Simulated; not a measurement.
**Epitaxial strain in TiAl3: moduli and critical thickness**

The calculation used an electronic-structure code, DFT r2SCAN, scalar-relativistic, plane waves, PAW. (500 eV cutoff, 14×14×14 k-mesh, Gaussian smearing of 0.10 eV, no spin polarisation)

Starting point, cell and atoms relaxed:

```
Ti Al
1.0
     3.95567    0.00000    0.00000
     0.00000    3.95567    0.00000
     0.00000    0.00000    3.95567
Ti Al
1 3
Direct
  0.00000 0.00000 0.00000
  0.50000 0.50000 0.00000
  0.50000 0.00000 0.50000
  0.00000 0.50000 0.50000
```

The a-b plane is strained alike in both directions, as on a substrate, while c and the atoms relax within the symmetry that the strain leaves. Stress is positive in compression; energies are free energies at the smearing used, per atom. In a metal the modulus and the response of c depend on the k mesh and the smearing, and in simple metals such as Al they can be off by tens of per cent.

| strain (%) | c (Å) | σ in plane (GPa) | ΔE (meV/atom) |
| --- | --- | --- | --- |
| -6.0 | 4.1450 | 17.23 | 91.92 |
| -4.0 | 4.0738 | 10.71 | 38.87 |
| -2.0 | 4.0130 | 4.93 | 9.23 |
| +0.0 | 3.9557 | 0.03 | 0.00 |
| +2.0 | 3.9021 | -4.15 | 8.17 |
| +4.0 | 3.8513 | -7.72 | 31.57 |
| +6.0 | 3.7952 | -10.46 | 67.47 |

**Question.** Get the biaxial modulus twice, from the stresses and from the energies of the innermost pair.

**Answer.** From stress: M = −Δσ/Δε = (4.93 − (-4.15)) / 0.040 = 227 GPa. Two in-plane directions each store σε/2, so the energy density is Mε²: M = (mean ΔE)/(V ε²) = 8.70 meV / (15.474 Å³ × 0.020²) × 0.16022 GPa Å³/meV = 225 GPa. The two agree.

**Question.** How well does Mε², with M from the stresses, predict the outermost points?

**Answer.** 78.9 meV predicted against 91.9 computed at -6.0 %; 78.9 meV predicted against 67.5 computed at +6.0 %. Compression costs more than stretching, the usual sign of bonds that stiffen as they shorten.

**Question.** How does c respond, and up to what thickness can a film with 1 % or 2 % misfit stay coherent on a thick substrate?

**Answer.** c answers with ε_c = −0.70 ε. In an isotropic solid that ratio is 2ν/(1 − ν), so ν = r/(2 + r) = 0.26. A film of thickness h stores Mε²h per area, 22.7 mJ/m² per nm at 1 %. The Matthews–Blakeslee balance for pure edge misfit dislocations, h = b/(8πf(1 + ν)) × (ln(h/b) + 1), with b taken as the in-plane vector a = 3.96 Å, solved by iteration, gives 4.2 nm at f = 1 % and 1.4 nm at 2 %. This is an isotropic estimate in which the moduli cancel; the real Burgers vector, glide system, anisotropy and slow kinetics can shift it by a factor of a few, mostly upward.

This form isn't the usual stable structure of the compound.

Wall time of the runs with 4 atoms in the input, where recorded: r2SCAN single point, 4.8 s; r2SCAN cell relaxation (6 runs), 34 to 41 s each. They ran on one thread of AMD EPYC 9R45 (Zen 5). Launch command: `dft run input.yaml --threads 1 --pin off --max-ram 2560MiB --backend cpu --events-out ev --progress --plain --runs-dir out`. Each time covers all that its run computed. The hosts were shared, and the program was a development build.
